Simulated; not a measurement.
**B₆P: do the settings matter for the field gradients?**

Cell: a Materials Project structure (computed, not necessarily an observed phase), atoms as given.

Space group R-3m:H (No. 166); a = 5.9794, c = 11.8277 Å, γ = 120.00°.

```
site  Wyckoff  site symmetry       x       y       z
  B1      18h             .m  0.8222  0.1778  0.3618
  B7      18h             .m  0.8954  0.1046  0.1174
   P       6c             3m  0.0000  0.0000  0.4053
```

One atom of each set is listed; the run and its k-mesh use a cell of 14 atoms with edges of 5.24, 5.24, 5.24 Å.

Reference run. Method: Kohn–Sham DFT, PBE, plane waves and PAW (field gradients read without the response of the frozen cores, which leaves them typically 4 to 6 % off), scalar-relativistic, 420 eV cutoff, Γ-centred 7×7×7 k-points, Fermi–Dirac smearing 0.05 eV.

**Question.** The input is changed as follows: `scf.occupations.method`: fermi_dirac → gaussian; `scf.occupations.width`: 0.05 → 0.005. What happens to V_zz (10²¹ V/m²) and η?

**Answer.** 

```json
{"site": "B1", "V_zz reference": "0.13", "η reference": "0.27", "V_zz changed": "0.13", "η changed": "0.27"}
{"site": "B7", "V_zz reference": "-1.41", "η reference": "0.20", "V_zz changed": "-1.41", "η changed": "0.20"}
{"site": "P", "V_zz reference": "8.28", "η reference": "0.00", "V_zz changed": "8.28", "η changed": "0.00"}
```

All printed values agree. The gap of 2.6 eV is far wider than the smearing, so the levels stay full or empty whatever the smearing's form; with a small gap this would fail. SCF iterations: 7 and 6.

Time and hardware: of two timed runs behind this (inputs of 14 atoms), the shorter took 3.9 s of wall time and the longer 4 s, on one thread of AMD EPYC 9R45 (Zen 5). Launch command: `dft run input.yaml --threads 1 --pin off --max-ram 3072MiB --backend cpu --events-out ev --progress --plain --runs-dir out`. The hosts were shared, and the program was a development build.
